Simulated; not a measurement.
Crystal: HfTeS.

```
Hf Te S
1.0
     3.81538    0.00000    0.00000
    -1.90769    3.30422    0.00000
     0.00000    0.00000    6.60612
Hf Te S
1 1 1
Direct
  0.33333 0.66667 0.02986
  0.00000 0.00000 0.74743
  0.66667 0.33333 0.22271
```

The cell comes from a database or a generator and needn't be the stable form of this composition.

| Item | Value |
| --- | --- |
| Program | unnamed code |
| Task | relaxation of cell and atoms |
| Functional | PBEsol |
| Potentials or basis | all-electron LAPW, scalar-relativistic |
| Basis error allowed | 0.002 eV/atom |
| k mesh | 8 × 8 × 4 |
| Occupations | fermi-dirac, width 0.05 eV |
| Spin | no spin polarisation |

At the start: volume 27.76 Å³/atom.

Question: Where does the relaxation end?

Answer: Over 8 steps the energy falls by 13.0 meV/atom and the volume is 25.67 Å³/atom (-7.5 %); space group P3m1 (No. 156, to 0.05 Å).

Step by step:
```tsv
step	energy change (eV)	largest force (eV/Å)	volume (Å³)
1	0.0000	0.1342	83.28
2	-0.0184	0.2358	75.89
3	-0.0370	0.0993	77.82
4	-0.0387	0.0169	77.71
5	-0.0390	0.0169	77.20
6	-0.0391	0.0063	77.03
7	-0.0391	0.0002	77.01
8	-0.0391	0.0003	77.01
```

Final structure:
```
Hf Te S
1.0
     3.72620    0.00000    0.00000
    -1.86310    3.22698    0.00000
     0.00000    0.00000    6.40485
Hf Te S
1 1 1
Direct
  0.33333 0.66667 0.03079
  0.00000 0.00000 0.73328
  0.66667 0.33333 0.23593
```

Caveat: this functional lacks dispersion, which binds the layers, so the pressure and a relaxed spacing across them are unreliable.

Time and hardware: the PBEsol cell relaxation behind this (3 atoms in its input) needed 2 min on 2 threads of Arm Neoverse V2, with a peak memory of 0.44 GiB. Launch command: `dft run input.yaml --threads 2 --pin off --max-ram 8192MiB --backend cpu --events-out ev --progress --plain --runs-dir out`. The host was shared, so the time is rough. The program was a development build.
